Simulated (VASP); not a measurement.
# EuO2 (I4/mmm) in VASP: further runs

One crystal, EuO2, is run at these levels: TPSS, r2SCAN+rVV10; tasks: relaxation of cell and atoms.

Program: VASP 6.6.1. These are calculated values, not measurements. Logs are shortened: lines on timing, memory, paths and dates and some standing lists are left out, and cuts for length are marked.

## Step 1: Starting point

Symmetry: I4/mmm, No. 139, tetragonal system. Conventional cell: a = 3.861 Å, b = 3.861 Å, c = 5.477 Å, α = 90.00°, β = 90.00°, γ = 90.00°. Around Eu (site symmetry 4/mmm) lie 8 O at 2.37 Å. Around O (site symmetry -4m2) lie 4 Eu at 2.37 Å.

The cell comes from a database or a generator and needn't be the stable form of this composition.

## Step 2: Relaxation of cell and atoms, TPSS, collinear spin, ferromagnetic start

Input file INCAR:

```
ALGO = Normal
EDIFF = 1E-7
EDIFFG = -0.01
ENCUT = 600
IBRION = 2
ISIF = 3
ISMEAR = 0
ISPIN = 2
LASPH = True
LCHARG = False
LMAXMIX = 6
LMIXTAU = True
LORBIT = 11
LREAL = False
LWAVE = False
MAGMOM = 7 0 0
METAGGA = TPSS
NELM = 120
NSW = 40
PREC = Accurate
SIGMA = 0.05
```

Input file KPOINTS:

```
k-points
0
Gamma
  7 7 7
```

Input file POSCAR:

```
EuO2
1.0
   -1.9305536475      1.9305536475      2.7386088345
    1.9305536475     -1.9305536475      2.7386088345
    1.9305536475      1.9305536475     -2.7386088345
Eu O
1 2
Direct
    0.5000000000      0.5000000000      0.0000000000
    0.2500000000      0.7500000000      0.5000000000
    0.7500000000      0.2500000000      0.5000000000
```

Potentials or basis: VASP PAW PBE potentials, release 64 (Eu, O).

Launch:

```sh
> cat potpaw_PBE.64/Eu/POTCAR potpaw_PBE.64/O/POTCAR > POTCAR
> mpirun -np 1 vasp_std > vasp.out
```

OUTCAR:

```text
EDIFF = 1E-7
   EDIFFG = -0.01
   ENCUT = 600
   IBRION = 2
   ISIF = 3
   ISMEAR = 0
   ISPIN = 2
   LASPH = True
   LORBIT = 11
   LREAL = False
   METAGGA = TPSS
   NELM = 120
   NSW = 40
   PREC = Accurate

 ion  position               nearest neighbor table
   1  0.500  0.500  0.000-   2 2.37   3 2.37   2 2.37   3 2.37   2 2.37   3 2.37   2 2.37   3 2.37

   2  0.250  0.750  0.500-   1 2.37   1 2.37   1 2.37   1 2.37
   3  0.750  0.250  0.500-   1 2.37   1 2.37   1 2.37   1 2.37

  LATTYP: Found a body centered tetragonal cell.
 ALAT       =     3.8611072950
 C/A-ratio  =     1.4185613739

  Lattice vectors:

 A1 = (  -1.9305536475,   1.9305536475,   2.7386088345)
 A2 = (   1.9305536475,  -1.9305536475,   2.7386088345)
 A3 = (   1.9305536475,   1.9305536475,  -2.7386088345)

Analysis of symmetry for initial positions (statically):
=====================================================================
 Subroutine PRICEL returns:
 Original cell was already a primitive cell.

 Routine SETGRP: Setting up the symmetry group for a
 body centered tetragonal supercell.

 Subroutine GETGRP returns: Found 16 space group operations
 (whereof 16 operations were pure point group operations)
 out of a pool of 16 trial point group operations.

The static configuration has the point symmetry D_4h.

Analysis of symmetry for dynamics (positions and initial velocities):
=====================================================================
 Subroutine PRICEL returns:
 Original cell was already a primitive cell.

 Routine SETGRP: Setting up the symmetry group for a
 body centered tetragonal supercell.

 Subroutine GETGRP returns: Found 16 space group operations
 (whereof 16 operations were pure point group operations)
 out of a pool of 16 trial point group operations.

The dynamic configuration has the point symmetry D_4h.

Analysis of structural, dynamic, and magnetic symmetry:
=====================================================================
 Subroutine PRICEL returns:
 Original cell was already a primitive cell.

 Routine SETGRP: Setting up the symmetry group for a
 body centered tetragonal supercell.

 Subroutine GETGRP returns: Found 16 space group operations
 (whereof 16 operations were pure point group operations)
 out of a pool of 16 trial point group operations.

The overall configuration has the point symmetry D_4h.

 Subroutine INISYM returns: Found 16 space group operations
 (whereof 16 operations are pure point group operations),
 and found     1 'primitive' translations

----------------------------------------------------------------------------------------

                                     Primitive cell

  volume of cell :      40.8276

  direct lattice vectors                    reciprocal lattice vectors
    -1.930553648  1.930553648  2.738608834     0.000000000  0.258993062  0.182574449
     1.930553648 -1.930553648  2.738608834     0.258993062  0.000000000  0.182574449
     1.930553648  1.930553648 -2.738608834     0.258993062  0.258993062  0.000000000

  length of vectors
     3.867047080  3.867047080  3.867047080     0.316876688  0.316876688  0.366271500

  position of ions in fractional coordinates (direct lattice)
     0.500000000  0.500000000  0.000000000
     0.250000000  0.750000000  0.500000000
     0.750000000  0.250000000  0.500000000

  ion indices of the primitive-cell ions
   primitive index   ion index
                 1           1
                 2           2
                 3           3

----------------------------------------------------------------------------------------

 KPOINTS: k-points

Automatic generation of k-mesh.
 Grid dimensions read from file:
 generate k-points for:    7    7    7

 Generating k-lattice:

  Cartesian coordinates                     Fractional coordinates (reciprocal lattice)
     0.000000000  0.036999009  0.026082064     0.142857143 -0.000000000  0.000000000
     0.036999009  0.000000000  0.026082064    -0.000000000  0.142857143  0.000000000
     0.036999009  0.036999009  0.000000000     0.000000000  0.000000000  0.142857143

  Length of vectors
     0.045268098  0.045268098  0.052324500

  Shift w.r.t. Gamma in fractional coordinates (k-lattice)
     0.000000000  0.000000000  0.000000000

 Subroutine IBZKPT returns following result:
 ===========================================

 Found     40 irreducible k-points:

 Following reciprocal coordinates:
            Coordinates               Weight
  0.000000  0.000000  0.000000      1.000000
  0.142857  0.000000 -0.000000      8.000000
  0.285714  0.000000  0.000000      8.000000
  0.428571  0.000000  0.000000      8.000000
  0.142857  0.142857  0.000000      8.000000
  0.285714  0.142857 -0.000000     16.000000
[... 16 lines left out ...]
 -0.142857  0.285714  0.142857      8.000000
 -0.428571  0.428571  0.142857      8.000000
 [... further k-points ...]
   k-points           NKPTS =     40   k-points in BZ     NKDIM =     40   number of bands    NBANDS=     22
   number of dos      NEDOS =    301   number of ions     NIONS =      3
   total plane-waves  NPLWV =  32768
   dimension x,y,z NGX =    32 NGY =   32 NGZ =   32
   dimension x,y,z NGXF=    64 NGYF=   64 NGZF=   64
   ions per type =               1   2
   NGX,Y,Z   is equivalent  to a cutoff of  13.76, 13.76, 13.76 a.u.
   NGXF,Y,Z  is equivalent  to a cutoff of  27.51, 27.51, 27.51 a.u.
 SYSTEM =  unknown system
   PREC   = accura    normal or accurate (medium, high low for compatibility)
   ISTART =      0    job   : 0-new  1-cont  2-samecut
   ICHARG =      2    charge: 1-file 2-atom 10-const
   ISPIN  =      2    spin polarized calculation?
   LNONCOLLINEAR =      F non collinear calculations
   LSORBIT =      F    spin-orbit coupling
   LASPH  =      T    aspherical Exc in radial PAW
   ENCUT  =  600.0 eV  44.10 Ry    6.64 a.u.   7.72  7.72  7.72*2*pi/ulx,y,z
   NELM   =    120;   NELMIN=  2; NELMDL= -5     # of ELM steps
   EDIFF  = 0.1E-06   stopping-criterion for ELM
   LREAL  =      F    real-space projection
   EDIFFG = -.1E-01   stopping-criterion for IOM
   NSW    =     40    number of steps for IOM
   IBRION =      2    ionic relax: 0-MD 1-quasi-New 2-CG
   NFREE  =      1    steps in history (QN), initial steepest desc. (CG)
   ISIF   =      3    stress and relaxation
   ISYM   =      2    0-nonsym 1-usesym 2-fastsym
   POTIM  = 0.5000    time-step for ionic-motion
   TEBEG  =    0.0;   TEEND  =   0.0 temperature during run
   PSTRESS=    0.0 pullay stress
   NELECT =      29.0000    total number of electrons
   NUPDOWN=      -1.0000    fix difference up-down
   EMIN   =  10.00;   EMAX   =-10.00  energy-range for DOS
   EFERMI =   0.00;   METHOD = LEGACY
   ISMEAR =     0;   SIGMA  =   0.05  broadening in eV -4-tet -1-fermi 0-gaus
   EFERMI_NEDOS =   21; number of points for ismear=-14 and -15
   IALGO  =     38    algorithm
   IMIX   =      4    mixing-type and parameters
     AMIX     =   0.40;   BMIX     =  1.00
     AMIX_MAG =   1.60;   BMIX_MAG =  1.00
  volume/ion in A,a.u.               =      13.61        91.84
  Fermi-wavevector in a.u.,A,eV,Ry     =   1.460684  2.760292 29.029357  2.133598
  Thomas-Fermi vector in A             =   2.577104
   LORBIT       =     11    0 simple, 1 ext, 2 COOP (PROOUT), +10 PAW based schemes
   METAGGA = TPSS    functional components
   LHFCALC =     F    Hartree Fock is set to
   AEXX    =    0.0000 exact exchange contribution
   IVDW    =     0    specifies the selected vdW correction
   LEPSILON=     F    determine dielectric tensor
   LRPA    =     F    only Hartree local field effects (RPA)
 conjugate gradient relaxation of ions
 spin polarized calculation
 Gauss-broadening in eV      SIGMA  =   0.05
  energy-cutoff  :      600.00
  volume of cell :       40.83
 maximum number of plane-waves:      1376
   NGX = 15   NGY = 15   NGZ = 15

--------------------------------------- Ionic step        1  -------------------------------------------

 number of electron      29.0000007 magnetization       0.3439348

 number of electron      28.9999995 magnetization      -4.9999772

 Free energy of the ion-electron system (eV)
  ---------------------------------------------------
  ext. energy  EPLUGINS =         0.00000000
  ---------------------------------------------------
  free energy    TOTEN  =       -38.66456643 eV

  energy without entropy =      -38.65790176  energy(sigma->0) =      -38.66123410

------------------------ aborting loop because EDIFF is reached ----------------------------------------

  FORCE on cell =-STRESS in cart. coord.  units (eV):
  Direction    XX          YY          ZZ          XY          YZ          ZX
  --------------------------------------------------------------------------------------
  -------------------------------------------------------------------------------------
  Total       -0.5888860     -0.5888860     -0.6325008      0.0000000      0.0000000      0.0000000
  in kB      -23.1093661    -23.1093661    -24.8209228      0.0000000      0.0000000      0.0000000
  external PRESSURE =     -23.6798850 kB  Pullay stress =       0.0000000 kB
[... 59 lines left out ...]
  energy  without entropy=      -38.6612297882  energy(sigma->0) =      -38.66469505

--------------------------------------- Ionic step        3  -------------------------------------------

 number of electron      28.9999996 magnetization      -5.0000002

 Free energy of the ion-electron system (eV)
  ---------------------------------------------------
  ext. energy  EPLUGINS =         0.00000000
  ---------------------------------------------------
  free energy    TOTEN  =       -38.67015315 eV

  energy without entropy =      -38.66330157  energy(sigma->0) =      -38.66672736

 E-fermi :   1.9590     XC(G=0): -11.4684

 val. band max:        1.9584031563   @ k =  -0.1429   0.4286   0.1429
 cond. band min:       1.9594733861   @ k =  -0.2857  -0.4286   0.2857
 fundamental gap:      0.0010702299
 Fermi energy:         1.9590182206

 spin component 1

 k-point     1 :       0.0000    0.0000    0.0000
  band No.  band energies     occupation
      1     -36.0220      1.00000
      2     -16.0837      1.00000
      3     -14.8332      1.00000
      4     -14.8315      1.00000
      5     -14.8315      1.00000
      6     -14.7797      1.00000
[... 589 lines left out ...]
     21      10.3420      0.00000
     22      11.0124      0.00000

 [... further k-points ...]

 spin component 2

 k-point     1 :       0.0000    0.0000    0.0000
  band No.  band energies     occupation
      1     -38.6887      1.00000
      2     -16.7832      1.00000
      3     -16.7824      1.00000
      4     -16.7824      1.00000
      5     -15.3828      1.00000
      6     -13.8929      1.00000
[... 621 lines left out ...]
  FREE ENERGIE OF THE ION-ELECTRON SYSTEM (eV)
  ---------------------------------------------------
  free  energy   TOTEN  =       -38.6701531471 eV

  energy  without entropy=      -38.6633015655  energy(sigma->0) =      -38.66672736

 reached required accuracy - stopping structural energy minimisation

 total charge

# of ion       s       p       d       f       tot
--------------------------------------------------
    1        2.043   5.678   0.579   6.119  14.419
    2        1.556   3.373   0.000   0.000   4.929
    3        1.556   3.373   0.000   0.000   4.929
--------------------------------------------------
tot          5.155  12.424   0.579   6.119  24.277

 magnetization (x)

# of ion       s       p       d       f       tot
--------------------------------------------------
    1        0.011   0.220  -0.072  -5.861  -5.702
    2        0.005   0.418   0.000   0.000   0.423
    3        0.005   0.418   0.000   0.000   0.423
--------------------------------------------------
tot          0.021   1.057  -0.072  -5.861  -4.855
```

Run time: 15 min. Hardware: 1 thread of Intel Xeon 6975P-C (Granite Rapids), shared host; peak memory 0.31 GiB.

What came out:

```yaml
Free_energy: -38.6702 eV
Relaxed_volume: 13.36 Å³/atom
Relaxed_cell: a = 3.843 Å, b = 3.843 Å, c = 3.843 Å, α = 120.09°, β = 120.09°, γ = 89.85°
Space_group_after_relaxing_to_0.05_Å: Fm-3m (No. 225)
Energy_gained_by_relaxing: 1.9 meV/atom
Ionic_steps: 3
Pressure_after_relaxing: 0.0 GPa
Band_gap_on_the_k_mesh: none (metal or under the smearing width)
Net_moment: -5.00 μB per cell
Site_moments: Eu -5.70; O +0.42 μB
Valence_electrons_inside_the_program's_atomic_spheres: Eu 14.42; O 4.93
```

Step by step:
```tsv
step	energy change (eV)	largest force (eV/Å)	pressure (GPa)	volume (Å³)
1	0.0000	0.0000	-2.37	40.83
2	-0.0036	0.0000	1.50	39.65
3	-0.0056	0.0000	0.00	40.08
```

Final structure:
```
CELL_PARAMETERS angstrom
-1.91905 1.91905 2.72108
1.91905 -1.91905 2.72108
1.91905 1.91905 -2.72108
ATOMIC_POSITIONS crystal
Eu 0.50000 0.50000 0.00000
O 0.25000 0.75000 0.50000
O 0.75000 0.25000 0.50000
```

Caveat: the PAW data sets were made with another functional, which shifts forces and pressure a little; spin-orbit coupling is left out, which moves the levels of the heavy elements; a cell with one magnetic atom can't hold antiferromagnetic order, which such compounds often take; without U or exact exchange the f levels are misplaced, which can close gaps and shift moments and volumes.

[end of part 1 of 2]
